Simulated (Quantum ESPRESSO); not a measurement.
Crystal: MnH2O2 (Pyrochroite).

```
Mn O H
1.0
     3.25000    0.00000    0.00000
    -1.62500    2.81458    0.00000
     0.00000    0.00000    4.48000
Mn O H
1 2 2
Direct
  0.00000 0.00000 0.00000
  0.66667 0.33333 0.77400
  0.33333 0.66667 0.22600
  0.66667 0.33333 0.55400
  0.33333 0.66667 0.44600
```

Base run:

| Item | Value |
| --- | --- |
| Program | Quantum ESPRESSO 7.5 |
| Functional | PBEsol |
| Potentials or basis | GBRV 1.5 PBEsol |
| Cutoff | 612 eV |
| Density cutoff | 4898 eV |
| k mesh | 9 × 9 × 6 |
| Occupations | fermi-dirac, width 0.05 eV |
| Spin | collinear spin, ferromagnetic start |
| Starting moments | [4.0, 0.0, 0.0, 0.0, 0.0] μB |

Its results: band gap on the k mesh 0.13 eV, indirect (least direct gap 0.31 eV); pressure 7.4 GPa; net moment 5.00 μB per cell; site moments Mn +4.10; O +0.05; H +0.01 μB; largest force 0.480 eV/Å.

Q: The run is repeated on the same cell with these changes: functional from PBEsol to PBE; potentials or basis from GBRV 1.5 PBEsol to SSSP 1.3 efficiency PBE; cutoff from 612 eV to 884 eV; density cutoff from 4898 eV to 10612 eV. What comes out?

A: Band gap on the k mesh 0.28 eV, indirect (least direct gap 0.46 eV); pressure 10.7 GPa; net moment 5.00 μB per cell; site moments Mn +4.12; O +0.05; H +0.01 μB; largest force 1.307 eV/Å.

Caveats: a cell with one magnetic atom can't hold antiferromagnetic order, which such compounds often take; forces of over 1 eV/Å show positions far from the minimum, so gaps and moduli don't describe the material at rest (some runs).

Wall times with 5 atoms in the input: PBEsol band structure, 77 s; PBE band structure, 1.8 min. They ran on 2 MPI ranks of Arm Neoverse V1. The times give a sense of scale, and aren't a controlled comparison. The hosts were shared with other jobs.
